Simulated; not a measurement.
## How far is PAW off for Ba2Fe2S2OF2?

```
Ba Fe S O F
1.0
    -2.06189    2.06189    9.54425
     2.06189   -2.06189    9.54425
     2.06189    2.06189   -9.54425
Ba Fe S O F
2 2 2 1 2
Direct
  0.66591 0.66591 0.00000
  0.33409 0.33409 0.00000
  0.00000 0.50000 0.50000
  0.50000 0.00000 0.50000
  0.08710 0.08710 0.00000
  0.91290 0.91290 0.00000
  0.50000 0.50000 0.00000
  0.25000 0.75000 0.50000
  0.75000 0.25000 0.50000
```

Atom numbers follow the list: Ba1, Ba2, Fe3, Fe4, S5, S6, O7, F8, F9.

The conventional cell has a = 4.124 Å, b = 4.124 Å, c = 19.088 Å, α = 90.00°, β = 90.00°, γ = 90.00°. Around Ba (atom 1) lie 4 F at 2.61 Å. Fe (atom 3) has 2 O at 2.06 Å as nearest neighbours. Around S (atom 5) lie 4 Fe at 2.65 Å. O (atom 7) is surrounded by 4 Fe at 2.06 Å. F (atom 8) has 4 Ba at 2.61 Å and 4 F at 2.92 Å as nearest neighbours.

The cell is COD entry 4107935, as deposited and not checked against the literature; nothing was relaxed.

Semilocal functionals without U often leave such compounds metallic or with too small a gap, and the real magnetic order may differ.

The magnetic state is the one reached from the start moments; no search over orders was made, so it needn't be the ground state.

No spin–orbit coupling, which matters for the heavy atoms here.

All numbers are computed: DFT, r2SCAN, PAW with the program's default frozen-core files, scalar-relativistic; DFT, r2SCAN, all-electron LAPW, scalar-relativistic.

For PAW: a Γ-centred 12×12×12 k mesh, Fermi–Dirac smearing of 0.08 eV, cutoff 500 eV, spin-polarised from start moments Fe3 3, Fe4 3 μB; the PAW files were made with PBE, and the program remakes their frozen cores for this functional. LAPW targets a basis error of 1 meV/atom. The runs share mesh, smearing and spin set-up. Plane-wave (PAW) pressures include the program's estimate of the Pulay term.

Stress and pressure are positive in compression.

Levels count from the Fermi level.

| quantity | PAW | LAPW |
| --- | --- | --- |
| pressure (GPa) | -0.56 | -0.51 |
| stress xx (GPa) | -0.75 | -0.68 |
| stress zz (GPa) | -0.16 | -0.16 |
| moment of the cell (μB) | 8.000 | 7.999 |
| highest filled spin-up level at N (eV) | -0.836 | -0.787 |
| lowest empty spin-up level at N (eV) | 2.935 | 2.982 |
| highest filled spin-up level at X (eV) | -0.462 | -0.418 |
| lowest empty spin-up level at X (eV) | 4.268 | 4.311 |
| highest filled spin-up level at S (eV) | -0.843 | -0.793 |
| lowest empty spin-up level at S (eV) | 2.956 | 3.003 |

PAW's pressure differs from the LAPW value by -0.05 GPa.

Time and hardware: of two timed runs behind this (inputs of 9 atoms), the shorter took 2.4 min of wall time and the longer 10 min, on 4 threads of Intel Xeon 6975P-C (Granite Rapids). Launch command: `dft run input.yaml --threads 4 --pin off --max-ram 16384MiB --backend cpu --events-out ev --progress --plain --runs-dir out`. The hosts were shared, so the times are rough. The program was a development build.
